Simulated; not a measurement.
## LiH4SNO4: ²H nuclear quadrupole resonance

Cell: a Materials Project structure (computed, not necessarily an observed phase).

Space group Pna2_1 (No. 33); a = 8.8874, b = 9.3087, c = 5.3072 Å.

```
site  Wyckoff  site symmetry       x       y       z
  Li       4a              1  0.8210  0.4133  0.2622
  H5       4a              1  0.5962  0.3481  0.7128
  H6       4a              1  0.9794  0.2302  0.9308
 H10       4a              1  0.0936  0.8391  0.1629
 H13       4a              1  0.4876  0.8112  0.1528
   S       4a              1  0.7058  0.0843  0.2612
   N       4a              1  0.5007  0.7137  0.2418
 O29       4a              1  0.2241  0.7831  0.6609
 O30       4a              1  0.0396  0.4021  0.2574
 O31       4a              1  0.7571  0.0596  0.5273
 O32       4a              1  0.7473  0.4581  0.6040
```

One atom of each set is listed.

The numbers come from a DFT calculation (PBE, plane waves and PAW, scalar-relativistic, 420 eV cutoff, Γ-centred 3×3×5 k-points, Fermi–Dirac smearing 0.02 eV).

²H: I = 1, Q = 2.858 mb (year-2017 value). Static lattice, zero field.

**Question.** At which frequencies do the ²H NQR lines lie?

**Answer.** For I = 1 the lines are ν± = (3/4)|C_Q|(1 ± η/3) and ν₀ = |C_Q|η/2.

```csv
site,atoms,V_zz (10²¹ V/m²),C_Q (MHz),η,line frequencies (MHz)
H5,4,2.43,0.168,0.03,"0.00254, 0.125, 0.127"
H6,4,3.07,0.212,0.04,"0.00454, 0.157, 0.161"
H10,4,2.41,0.167,0.02,"0.00183, 0.124, 0.126"
H13,4,3.12,0.216,0.00,"0.00042, 0.162, 0.162"
```

At H5, H6, H10 and H13 V_zz points along its bond to N (within 2°) in each case.

The largest force is 0.3 eV/Å, so the atoms aren't at the calculated equilibrium and relaxing them would move these values. The lattice is static: at room temperature ammonium may turn and average the couplings of its hydrogen.

Timing: the run behind this (44 atoms in its input) needed 2.1 min of wall time on one thread of Arm Neoverse V2. Command: `dft run input.yaml --threads 1 --pin off --max-ram 2560MiB --backend cpu --events-out ev --progress --plain --runs-dir out`. The host was shared with other jobs. The program was a development build.
